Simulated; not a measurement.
**Settings and field gradients in Na3PaF8**

Cell: a refined structure from the COD, taken as it stands.

Space group I4/mmm (No. 139); a = 5.4415, c = 10.8482 Å.

| site | Wyckoff | site symmetry | x | y | z |
| --- | --- | --- | --- | --- | --- |
| Na1 | 4d | -4m2 | 0.5000 | 0.0000 | 0.2500 |
| Na3 | 2b | 4/mmm | 0.0000 | 0.0000 | 0.5000 |
| Pa | 2a | 4/mmm | 0.0000 | 0.0000 | 0.0000 |
| F | 16m | ..m | 0.2333 | 0.2333 | 0.1169 |

One atom of each set is listed; the run and its k-mesh use a cell of 12 atoms with edges of 6.65, 6.65, 6.65 Å.

Reference run. Method: Kohn–Sham DFT, PBE, plane waves and PAW, scalar-relativistic, 420 eV cutoff, Γ-centred 5×5×5 k-points, Fermi–Dirac smearing 0.02 eV.

It gives V_zz (10²¹ V/m²) F 4.39 (η 0.01), Pa 0.35 (η 0.00), Na3 0.26 (η 0.00), among others. Each of these runs changes the input as listed (caps on SCF iterations aside):

A. crystal.symmetry: not typed → {detect: false}
B. total_charge: not typed → 1; kpoints.mp_grid.grid: [5, 5, 5] → [2, 2, 2]
C. kpoints.mp_grid.grid: [5, 5, 5] → [3, 3, 3]

Problem. Which of these changes matter for the gradients?

Solution. 

```
run    F V_zz (η)   Pa V_zz (η)  Na3 V_zz (η)  largest change of a gradient tensor, all atoms                                                                                                                                                                                                  note
  A   4.39 (0.01)   0.35 (0.00)   0.26 (0.00)                                            0.00                                                                                                                                                                                             converged
  B  -1.43 (0.64)  -1.93 (0.00)   0.15 (0.00)                                            3.22  converged; cell charge +1 on a uniform background; no gap left; mesh coarser than the reference's; on F the largest value lies along another axis; odd number of electrons without spin polarisation
  C   4.39 (0.01)   0.35 (0.00)   0.26 (0.00)                                            0.00                                                                                                                                                          converged; mesh coarser than the reference's
```

Run B moves them most, on F (V_zz from 4.39 to -1.43); against its own size the tensor moves most on Pa among sites above 0.3 (by 2.28, V_zz from 0.35 to -1.93).

Run B changes total_charge, kpoints.mp_grid.grid together, so the table can't tell their shares apart.

On the reference run: The largest force is 0.3 eV/Å, so the atoms aren't at the calculated equilibrium and relaxing them would move these values. Spin–orbit coupling is left out, which shifts gradients on Pa by tens of per cent.

Run times: 4 timed runs behind this (inputs of 12 atoms) needed 4.1 to 31 s of wall time each, on one thread of Intel Xeon 6975P-C (Granite Rapids). Launch command: `dft run input.yaml --threads 1 --pin off --max-ram 3072MiB --backend cpu --events-out ev --progress --plain --runs-dir out`. The hosts were shared, so the times are rough. The program was a development build.
